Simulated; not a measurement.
YN:

```
CELL_PARAMETERS angstrom
0.00000 2.64799 2.64799
2.64799 0.00000 2.64799
2.64799 2.64799 0.00000
ATOMIC_POSITIONS crystal
Y 0.00000 0.00000 0.00000
N 0.25000 0.25000 0.25000
```

The cell comes from a database or a generator and needn't be the stable form of this composition.

Base run:

| Quantity | Value |
| --- | --- |
| Program | unnamed code |
| Functional | PBEsol |
| Potentials or basis | all-electron LAPW, scalar-relativistic |
| Cutoff | 274 eV (chosen from the basis error) |
| Basis error allowed | 0.001 eV/atom |
| k mesh | 9 × 9 × 9 |
| Occupations | fermi-dirac, width 0.05 eV |
| Spin | no spin polarisation |

Its results: band gap on the k mesh 2.00 eV, indirect (least direct gap 2.25 eV); pressure -4.4 GPa.

**Question.** The run is repeated on the same cell with these changes: functional from PBEsol to r2SCAN. What comes out?

**Answer.** Band gap on the k mesh 2.54 eV, indirect (least direct gap 2.70 eV); pressure -1.9 GPa.

r2SCAN gives the wider gap, since meta-GGAs in the generalised Kohn-Sham scheme recover part of the derivative discontinuity.

A k mesh can miss the band edges.

Wall time of the runs with 2 atoms in the input: PBEsol band structure, 9.1 s; r2SCAN band structure, 11 s. They ran on one thread of Intel Xeon 6975P-C (Granite Rapids). This isn't a like-for-like benchmark. The hosts were shared, and the program was a development build.
